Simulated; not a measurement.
# Field gradients of Hg3Se2Cl2 from run to run

Cell of run 1: an entry of the Crystallography Open Database (COD), atoms as given.

Space group I2_13 (No. 199); a = 9.0600 Å.

| site | Wyckoff | site symmetry | x | y | z |
| --- | --- | --- | --- | --- | --- |
| Hg | 12b | 2.. | 0.3050 | 0.0000 | 0.2500 |
| Se | 8a | .3. | 0.2740 | 0.2740 | 0.2740 |
| Cl | 8a | .3. | 0.0140 | 0.0140 | 0.0140 |

One atom of each set is listed; the run and its k-mesh use a cell of 14 atoms with edges of 7.85, 7.85, 7.85 Å.

Relaxed positions (PBE, cell held):

Hg (0.3103, 0.0000, 0.2500)
Se (0.2778, 0.2778, 0.2778)
Cl (0.0155, 0.0155, 0.0155)

All runs are DFT with the program (plane waves and PAW, scalar-relativistic unless spin–orbit coupling is named, Γ-centred meshes, Fermi–Dirac smearing where given) in this cell.

Run 1: PBE, atoms as given; 420 eV, 5×5×5 k-points, smearing 0.02 eV.
Run 2: PBE, atoms relaxed; 420 eV, 5×5×5 k-points, smearing 0.02 eV.
Run 3: r2SCAN, at the relaxed atoms; 500 eV, 5×5×5 k-points, smearing 0.02 eV.

```tsv
run	Hg V_zz (η)	Se V_zz (η)	Cl V_zz (η)
1	-45.6 (0.20)	-6.54 (0.00)	-4.65 (0.00)
```

The results of the other runs, out of order. V_zz in 10²¹ V/m².

| result | Hg V_zz (η) | Se V_zz (η) | Cl V_zz (η) |
| --- | --- | --- | --- |
| A | -48.5 (0.24) | -5.78 (0.00) | -4.46 (0.00) |
| B | -41.8 (0.27) | -5.39 (0.00) | -4.83 (0.00) |

Q: Which result belongs to which run?

A: A is run 3, B is run 2. Taken one at a time, the functional (r2SCAN with its higher cutoff) moves the tensors on these sites by up to 6.69 (largest principal value of the change, on Hg), the positions of the atoms (as given or relaxed) by 3.93 (Hg).

Leaving out spin–orbit coupling shifts gradients on Hg by a few per cent, and by more where contributions nearly cancel. In run 1 the atoms aren't at the calculated equilibrium (largest force 0.53 eV/Å).

Timing: 3 timed runs behind this (inputs of 14 atoms) took 75 s to 3.7 min of wall time each, on one thread of Arm Neoverse V2. Launch command: `dft run input.yaml --threads 1 --pin off --max-ram 2560MiB --backend cpu --events-out ev --progress --plain --runs-dir out`. The hosts were shared, so the times are rough. The program was a development build.
